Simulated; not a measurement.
Density of states of CsHgCl3 (Pm-3m, a = 5.269 Å, b = 5.269 Å, c = 5.269 Å, α = 90.00°, β = 90.00°, γ = 90.00°), in states per eV and primitive cell, averaged over bins of 0.3 eV. The calculation used an electronic-structure code, DFT PBEsol, scalar-relativistic, plane waves, PAW.

Cutoff 420 eV; k points 8×8×8 on the computed 5-atom cell (Γ-centred); Gaussian smearing, width 0.10 eV; no spin polarisation.

The cell is relaxed at this level. The states (both spins) are summed by tetrahedra on a 12×12×12 mesh at the self-consistent density. Energies are bin centres; the table starts no lower than −8 eV and ends at 6 eV, or lower where the solved bands end.

It is a metal at this level.

```
E − E_F (eV) total Cl 3p Hg 5d Cs 5p Hg 6s Cs 6s
       -6.70  19.62   1.18   2.12  16.19   0.06   0.03
       -6.40   7.39   1.19   3.30   2.61   0.22   0.01
       -6.10   2.89   0.72   1.85   0.08   0.18   0.00
       -5.80  11.63   1.03  10.01   0.34   0.16   0.02
       -5.50  12.57   0.70  11.38   0.23   0.16   0.00
       -5.20   1.05   0.37   0.47   0.00   0.17   0.00
       -4.90   0.79   0.43   0.13   0.00   0.19   0.00
       -4.60   1.02   0.54   0.19   0.00   0.23   0.00
       -4.30   1.49   0.73   0.34   0.00   0.32   0.00
       -4.00   1.02   0.62   0.15   0.00   0.19   0.00
       -3.70   0.51   0.39   0.04   0.01   0.06   0.00
       -3.40   1.54   1.43   0.04   0.02   0.00   0.00
       -3.10   1.84   1.58   0.14   0.01   0.03   0.00
       -2.80   1.51   1.19   0.18   0.01   0.06   0.00
       -2.50   1.62   1.28   0.19   0.02   0.06   0.02
       -2.20   7.39   6.18   0.50   0.06   0.11   0.37
       -1.90  11.32  10.35   0.46   0.25   0.06   0.04
       -1.60  11.40  10.96   0.27   0.03   0.02   0.00
       -1.30   9.92   9.53   0.22   0.05   0.03   0.00
       -1.00   3.27   2.98   0.22   0.01   0.02   0.00
       -0.70   1.45   1.17   0.23   0.00   0.01   0.00
       -0.40   1.26   0.97   0.24   0.00   0.02   0.00
       -0.10   0.92   0.69   0.18   0.00   0.04   0.00
        0.20   0.10   0.03   0.00   0.00   0.06   0.00
        0.50   0.14   0.04   0.00   0.00   0.08   0.00
        0.80   0.18   0.06   0.00   0.00   0.10   0.00
        1.10   0.24   0.08   0.00   0.00   0.13   0.00
        1.40   0.29   0.10   0.00   0.00   0.15   0.00
        1.70   0.36   0.12   0.01   0.00   0.18   0.00
        2.00   0.45   0.16   0.01   0.00   0.23   0.00
        2.30   0.56   0.20   0.01   0.00   0.28   0.00
        2.60   0.85   0.32   0.02   0.00   0.42   0.00
        2.90   0.87   0.32   0.02   0.00   0.43   0.00
        3.20   0.74   0.26   0.01   0.00   0.37   0.00
        3.50   0.64   0.22   0.01   0.00   0.32   0.00
        3.80   0.56   0.19   0.01   0.00   0.28   0.00
        4.10   0.39   0.13   0.00   0.00   0.19   0.00
        4.40   0.16   0.04   0.00   0.00   0.07   0.00
        4.70   0.06   0.01   0.00   0.00   0.02   0.00
        5.00   0.09   0.00   0.00   0.00   0.00   0.04
        5.30   0.50   0.01   0.00   0.00   0.01   0.16
        5.60   1.33   0.03   0.00   0.00   0.02   0.28
```

The columns after the total are the main Löwdin projections on the occupied valence shells of the potentials; 2 others are left out. The rest of the total lies in those, in shells that are empty in the free atom, which aren't projected, and between the atoms.

Spin-orbit coupling is left out, which matters for the bands of heavy elements.

Symmetry holds off the tilts and polar distortions that many cubic perovskites undergo. Closed-shell ions balance this formula, so the missing gap can be the error of a semilocal functional.

Cost: 1 run of about 0.64 core-minutes, on Intel Xeon 6975P-C (Granite Rapids) (shared hosts).